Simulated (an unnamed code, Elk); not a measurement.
Do two all-electron codes agree on MoSe2?

```
Mo Se
1.0
     1.64600    0.95032    6.46400
    -1.64600    0.95032    6.46400
     0.00000   -1.90064    6.46400
Mo Se
1 2
Direct
  0.66670 0.66670 0.66670
  0.25037 0.25037 0.25037
  0.41670 0.41670 0.41670
```

Atom numbers follow the list: Mo1, Se2, Se3.

Conventional cell: a = 3.292 Å, b = 3.292 Å, c = 19.392 Å, α = 90.00°, β = 90.00°, γ = 120.00°. Around Mo (atom 1) lie 6 Se at 2.49 Å. Se (atom 2) is surrounded by 3 Mo at 2.49 Å. Around Se (atom 3) lie 3 Mo at 2.49 Å.

The geometry is COD entry 1528933, unchecked; take it as a test cell.

All numbers are computed: DFT, PBE, all-electron LAPW, scalar-relativistic (unnamed code); DFT, PBE, all-electron APW+lo, Dirac cores, scalar-relativistic bands (Elk 11.2.3 with local patches).

For LAPW: a Γ-centred 13×13×13 k mesh, Fermi–Dirac smearing of 0.08 eV, basis error target 1 meV/atom, no spin polarisation. Elk uses a Γ-centred 12×12×12 k mesh, Fermi–Dirac smearing of 0.0544 eV, R·Kmax = 8 on the mean sphere radius, lmax = 10.

Levels are in eV from the valence-band top of each run, named by the unnamed code's filling and matched by band index.

Task: Give the gap or its absence and band levels at some symmetry points as each program finds them.

Result: Gap: 0.87 eV, indirect from T (-0.5, -0.5, -0.5) to the line H0 (-0.181, 0.181, -0.5)–L (0, 0, -0.5).
```tsv
quantity	unnamed code	Elk	difference
band gap (eV)	0.873	0.865	-0.008
third level below zero at F (-0.500, 0.000, -0.500)	-2.636	-2.633	+0.003
highest filled level at F (-0.500, 0.000, -0.500)	-1.181	-1.185	-0.004
lowest empty level at F (-0.500, 0.000, -0.500)	1.353	1.349	-0.004
third empty level at F (-0.500, 0.000, -0.500)	2.932	2.932	0.000
third level below zero at S2 (-0.341, 0.000, -0.659)	-3.506	-3.509	-0.003
highest filled level at S2 (-0.341, 0.000, -0.659)	-0.572	-0.577	-0.005
lowest empty level at S2 (-0.341, 0.000, -0.659)	0.881	0.875	-0.006
third empty level at S2 (-0.341, 0.000, -0.659)	2.790	2.788	-0.002
third level below zero at Γ (0.000, 0.000, 0.000)	-1.872	-1.876	-0.004
highest filled level at Γ (0.000, 0.000, 0.000)	-0.902	-0.901	+0.001
lowest empty level at Γ (0.000, 0.000, 0.000)	2.360	2.360	0.000
third empty level at Γ (0.000, 0.000, 0.000)	2.832	2.831	-0.001
```

Task: How closely do the listed levels (all under 8 eV) agree, and where least?

Result: On average within 3 meV; the largest difference is 6 meV, for the lowest empty level at S2 (-0.341, 0.000, -0.659). Mesh, smearing or basis can differ between the runs, so the differences give a measure of numerical error and don't rank the programs.

Wall time with 3 atoms in the input: unnamed code, 3 min on one thread of Intel Xeon 6975P-C (Granite Rapids). Time covers all that its run computed. The hosts were shared with other jobs. The unnamed code was a development build.
